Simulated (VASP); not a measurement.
A run of VASP 6.6.1:

POSCAR

```
SiO2                                    
1.0
    5.0211713824      0.0000000000      0.0000000000
   -2.5105856913      4.3484620229      0.0000000000
    0.0000000000     -0.0000000000      5.5101969449
  Si              O             
     3     6
Direct
     0.9999999999995097    0.4766586721426448    0.3333333300000021
     0.5233413278568578    0.5233413278573551    0.0000000000000000
     0.4766586721436324    1.0000000000000000    0.6666666699999979
     0.1593537168116321    0.7446434715190612    0.5382594672040728
     0.5852897547095679    0.8406462831904641    0.8715927972040749
     0.2553565284787929    0.4147102452904819    0.2049261372040777
     0.4147102452925780    0.2553565284809387    0.7950738627959222
     0.8406462831883253    0.5852897547095182    0.1284072027959252
     0.7446434715191109    0.1593537168095360    0.4617405327959274
```

Contents of INCAR.step1:

```
  PREC = Accurate
  ENCUT = 450
  EDIFF = 1E-5
  ISMEAR = 0
  SIGMA = 0.02
  LREAL = False
  LASPH = True
  NELM = 120
  ALGO = Normal
  ISIF = 2
  LWAVE = True
  LCHARG = False
  NBANDS = 34
  KPAR = 4
  GGA = PE
```

File INCAR.step2:

```
  PREC = Accurate
  ENCUT = 450
  EDIFF = 1E-6
  ISMEAR = 0
  SIGMA = 0.02
  LREAL = False
  LASPH = True
  NELM = 120
  ALGO = Normal
  ISIF = 2
  LWAVE = False
  LCHARG = False
  GGA = PE
  LHFCALC = True
  AEXX = 0.25
  PRECFOCK = Fast
  HFRCUT = -1
  NBANDS = 34
  KPAR = 4
  ISTART = 1
```

File KPOINTS:

```
Automatic mesh
0
Gamma
  6 6 4
```

The input KPOINTS_OPT:

```
path GMKGALHA,LM,KH
8
line-mode
reciprocal
 0.0000000000  0.0000000000  0.0000000000  G
 0.5000000000  0.0000000000  0.0000000000  M

 0.5000000000  0.0000000000  0.0000000000  M
 0.3333333333  0.3333333333  0.0000000000  K

 0.3333333333  0.3333333333  0.0000000000  K
 0.0000000000  0.0000000000  0.0000000000  G

 0.0000000000  0.0000000000  0.0000000000  G
 0.0000000000  0.0000000000  0.5000000000  A

 0.0000000000  0.0000000000  0.5000000000  A
 0.5000000000  0.0000000000  0.5000000000  L

 0.5000000000  0.0000000000  0.5000000000  L
 0.3333333333  0.3333333333  0.5000000000  H

 0.3333333333  0.3333333333  0.5000000000  H
 0.0000000000  0.0000000000  0.5000000000  A

 0.5000000000  0.0000000000  0.5000000000  L
 0.5000000000  0.0000000000  0.0000000000  M

 0.3333333333  0.3333333333  0.0000000000  K
 0.3333333333  0.3333333333  0.5000000000  H
```

Potentials or basis: VASP PAW PBE potentials, release 64 (Si, O).

The run is started by

```sh
$ cat potpaw_PBE.64/Si/POTCAR potpaw_PBE.64/O/POTCAR > POTCAR
$ cp INCAR.step1 INCAR
$ mpirun -np 4 vasp_std > vasp.out
$ cp INCAR.step2 INCAR
$ mpirun -np 4 vasp_std > vasp.out
```

Hardware: 4 MPI ranks on Intel(R) Xeon(R) Platinum 8559C (Emerald Rapids), with other jobs on the host.

Q: Estimate the wall time of this run.

A: Run time: 93 min on 4 MPI ranks on Intel(R) Xeon(R) Platinum 8559C (Emerald Rapids), on a shared host, peak memory 0.41 GiB a rank. Counts: scf iterations 37, k points 24.
